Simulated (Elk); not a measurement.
# Eigenvalues along a path: ZrRu

```
cell (Å)
  3.2530 0.0000 0.0000
  0.0000 3.2530 0.0000
  0.0000 0.0000 3.2530
atom  nuclear charge  fractional position
  1  40.00  0.5000 0.5000 0.5000
  2  44.00  0.0000 0.0000 0.0000
```

The cell is entry 1527321 of the Crystallography Open Database, unrelaxed.

Level of theory: DFT with PBE, scalar-relativistic, in Elk 11.2.3 (with local patches); a Γ-centred 10×10×10 k mesh, Fermi–Dirac smearing of 0.054 eV, R·Kmax = 7.5, lmax = 8, sphere radii Zr 2.52, Ru 2.52 bohr, no spin polarisation. all-electron APW+lo with Dirac cores.

This run: 0.3 electrons a cell added on a uniform background.

Elk's basis wasn't converged run by run.

Path points, in fractions of the reciprocal vectors: Γ (0.000, 0.000, 0.000), X (0.000, 0.500, 0.000), M (0.500, 0.500, 0.000), R (0.500, 0.500, 0.500). The distance column jumps between branches of the path. Levels in eV from the Fermi level; bands 9 to 20, counted from the lowest band of the run. The gap is zero.

```
# k(1/Å) point b9 b10 b11 b12 b13 b14 b15 b16 b17 b18 b19 b20
0.000 Γ -7.26 -5.26 -5.26 -2.02 -2.02 -2.02 1.38 1.38 4.52 4.52 4.52 8.18
0.193 - -7.05 -5.16 -5.10 -2.04 -2.04 -1.96 1.15 1.47 3.84 3.84 4.39 7.58
0.386 - -6.45 -4.88 -4.66 -2.07 -2.07 -1.80 0.52 1.66 2.66 2.66 4.04 6.34
0.579 - -5.58 -4.42 -4.11 -2.10 -2.10 -1.58 -0.32 1.62 1.62 1.64 3.60 5.38
0.773 - -4.63 -3.89 -3.74 -2.10 -2.10 -1.38 -1.14 0.92 0.92 1.16 3.20 5.25
0.966 X -4.03 -3.76 -3.59 -2.08 -2.08 -1.55 -1.30 0.66 0.66 0.82 3.05 5.39
1.159 - -4.09 -3.86 -3.51 -2.26 -2.19 -1.73 -0.95 0.31 1.24 1.34 3.25 5.40
1.352 - -4.47 -4.25 -2.98 -2.67 -2.44 -1.67 0.00 0.12 1.89 2.31 3.69 5.38
1.545 - -4.92 -4.68 -3.10 -3.03 -2.06 -0.62 0.07 0.99 2.06 3.41 4.15 5.22
1.738 - -5.26 -4.97 -3.42 -3.40 -0.98 0.10 0.51 1.65 1.79 4.26 4.48 4.90
1.932 M -5.39 -5.07 -3.53 -3.53 -0.31 0.25 1.10 1.10 2.07 4.61 4.61 4.73
2.159 - -5.24 -4.93 -3.44 -3.29 -1.08 -0.39 0.95 1.45 1.76 4.03 4.59 5.01
2.387 - -5.05 -4.53 -3.19 -2.62 -2.33 -1.58 0.60 1.18 1.62 2.84 4.53 5.85
2.614 - -5.34 -4.38 -3.51 -2.82 -2.24 -1.83 0.68 0.89 1.55 1.93 4.47 6.86
2.842 - -6.20 -4.72 -4.45 -2.43 -2.18 -1.58 0.88 1.45 1.88 2.18 4.46 7.65
3.070 - -6.97 -5.11 -5.05 -2.13 -2.05 -1.86 1.19 1.40 3.54 3.55 4.49 8.06
3.297 Γ -7.26 -5.26 -5.26 -2.02 -2.02 -2.02 1.38 1.38 4.52 4.52 4.52 8.18
3.536 - -6.94 -5.06 -5.06 -2.11 -2.11 -1.82 1.29 1.29 3.15 4.12 4.12 8.59
3.775 - -6.09 -4.51 -4.51 -2.42 -2.42 -1.63 1.21 1.21 1.56 3.28 3.28 9.39
4.014 - -4.94 -3.76 -3.76 -2.84 -2.84 -2.54 1.35 1.35 2.09 2.50 2.50 9.82
4.253 - -3.79 -3.52 -3.22 -3.22 -2.99 -2.99 1.17 1.17 2.50 2.50 3.96 9.58
4.492 - -3.92 -3.32 -3.32 -2.73 -2.54 -2.54 0.51 0.51 3.42 3.42 6.11 8.57
4.731 - -3.57 -3.21 -3.21 -2.38 -2.38 -2.28 -0.03 -0.03 4.44 4.44 6.88 8.22
4.970 R -3.10 -3.10 -3.10 -2.39 -2.39 -2.39 -0.23 -0.23 4.92 4.92 6.22 9.57
5.198 - -3.47 -3.39 -3.12 -2.61 -2.36 -2.01 -0.16 0.01 4.30 4.67 6.83 8.69
5.425 - -3.88 -3.82 -3.15 -3.01 -2.42 -1.57 0.02 0.48 3.05 4.20 7.25 7.61
5.653 - -4.07 -4.04 -3.33 -3.11 -2.51 -1.49 0.21 0.80 1.66 3.91 5.50 6.57
5.881 - -4.05 -4.02 -3.52 -2.93 -2.39 -1.72 0.33 0.38 0.85 3.64 3.72 5.73
6.108 - -4.02 -3.85 -3.58 -2.54 -1.98 -1.83 -0.83 0.49 0.73 1.89 3.31 5.42
6.336 X -4.03 -3.76 -3.59 -2.08 -2.08 -1.55 -1.30 0.66 0.66 0.82 3.05 5.39
7.702 R -3.10 -3.10 -3.10 -2.39 -2.39 -2.39 -0.23 -0.23 4.92 4.92 6.22 9.57
7.943 - -3.39 -3.33 -3.33 -3.10 -1.87 -1.87 -0.25 0.03 4.11 4.89 6.90 8.70
8.184 - -4.24 -4.09 -3.50 -3.50 -0.82 -0.82 -0.27 0.24 2.98 4.82 7.08 7.08
8.426 - -5.08 -4.79 -3.54 -3.54 -0.30 0.27 0.39 0.39 2.29 4.76 5.45 5.45
8.667 M -5.39 -5.07 -3.53 -3.53 -0.31 0.25 1.10 1.10 2.07 4.61 4.61 4.73
```

Run time: the Elk run behind this (2 atoms in its input) took 35 s of wall time on one thread of Arm Neoverse N1. The command was `OMP_NUM_THREADS=1 elk`. The host was shared, so the time is rough.
